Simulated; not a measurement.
# Cd2TeSe: what symmetry allows forces and stress to be

```
Cd Te Se
1.0
     4.36228    0.00000    0.00000
    -2.18114    3.77785    0.00000
     0.00000    0.00000    7.35073
Cd Te Se
2 1 1
Direct
  0.66667 0.33333 0.48538
  0.00000 0.00000 0.04787
  0.00000 0.00000 0.61034
  0.66667 0.33333 0.10441
```

All numbers below come from DFT PBE, scalar-relativistic, plane waves, PAW.

Settings: cutoff 420 eV, Γ-centred mesh 9×9×6 on the computed 4-atom cell, Gaussian smearing of 0.05 eV; no spin polarisation.

This distorted cell has space group P3m1, with 6 operations.

Task: Without a calculation: in which directions can each atom feel a force?

Result: A force must be left unchanged by every operation that keeps its atom in place, so it lies in the space that those operations leave fixed. Atoms that the group maps onto each other feel forces of one size.
```json
{"atom": "Cd1", "site symmetry": "3m.", "operations at the site": "6", "equivalent to atom": "1", "allowed force (Cartesian)": "along (0.00, 0.00, 1.00)"}
{"atom": "Cd2", "site symmetry": "3m.", "operations at the site": "6", "equivalent to atom": "2", "allowed force (Cartesian)": "along (0.00, 0.00, 1.00)"}
{"atom": "Te3", "site symmetry": "3m.", "operations at the site": "6", "equivalent to atom": "3", "allowed force (Cartesian)": "along (0.00, 0.00, 1.00)"}
{"atom": "Se4", "site symmetry": "3m.", "operations at the site": "6", "equivalent to atom": "4", "allowed force (Cartesian)": "along (0.00, 0.00, 1.00)"}
```

That leaves 4 independent force components of 12, tied by 1 condition that the forces sum to zero, so 3 remain. A relaxation in this cell that keeps the symmetry moves the atoms in these directions alone.

Task: And the stress tensor?

Result: It must be invariant under the point group, which leaves 2 independent components: yz, xz, xy vanish; xx = yy.

Task: Do the computed values obey this?

Result: Yes. Forces (eV/Å):
```
Cd1  0.000  0.000 -0.659
Cd2  0.000  0.000 -0.852
Te3  0.000  0.000  0.965
Se4  0.000  0.000  0.546
```

Stress (GPa, compression positive, xx yy zz yz xz xy): 7.91 7.91 0.45 0.00 0.00 0.00. The program imposes the same operations on density, forces and stress, so this confirms the analysis and is no independent test of the calculation.

Cost: the PBE single point behind this (4 atoms in its input) took 23 s of wall time on one thread (processor not recorded). The command was `dft run input.yaml --threads 1 --pin off --max-ram 1331MiB --backend cpu --events-out ev --progress --plain --runs-dir out`. The program was a development build.
